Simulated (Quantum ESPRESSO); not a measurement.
Crystal: TiAs.

```
As Ti
1.0
     3.68019    0.00000    0.00000
    -1.84009    3.18714    0.00000
     0.00000    0.00000    6.02367
As Ti
2 2
Direct
  0.33333 0.66667 0.25000
  0.66667 0.33333 0.75000
  0.00000 0.00000 0.00000
  0.00000 0.00000 0.50000
```

The cell is a database's computed one.

* Program: Quantum ESPRESSO 7.5
* Task: phonons
* Functional: LDA
* Potentials or basis: JTH 2.0 LDA
* Cutoff: 490 eV
* Density cutoff: 2939 eV
* k mesh: 7 × 7 × 4
* Occupations: gaussian, width 0.2 eV
* Spin: no spin polarisation
* Form of the LDA correlation: PW92
* Mixing beta: 0.5
* Most SCF iterations: 120
* SCF threshold: 8e-10 Ry

The cell and the atoms were relaxed first, to 16.67 Å³/atom (a = 3.572 Å, b = 3.572 Å, c = 6.036 Å, α = 90.00°, β = 90.00°, γ = 120.00°), and the response was taken there.

Problem. What is the highest optical frequency at the zone centre?

Solution. 297 cm⁻¹, a mode of symmetry B2u (silent).

Optical modes at Γ, degenerate ones joined:
| cm⁻¹ | components | symmetry | active in |
| --- | --- | --- | --- |
| 195 | 2 | E2g | Raman |
| 230 | 1 | B1g | silent |
| 244 | 2 | E2u | silent |
| 282 | 1 | A2u | IR |
| 285 | 2 | E1u | IR |
| 297 | 1 | B2u | silent |

Caveat: the mesh is thin for the phonons of a metal; the cutoff is low for these files, which shifts pressure and relaxed volume.

Cost: the LDA phonon run behind this took 31 min of wall time on one thread of Arm Neoverse V1. The host was shared, so the time is rough.
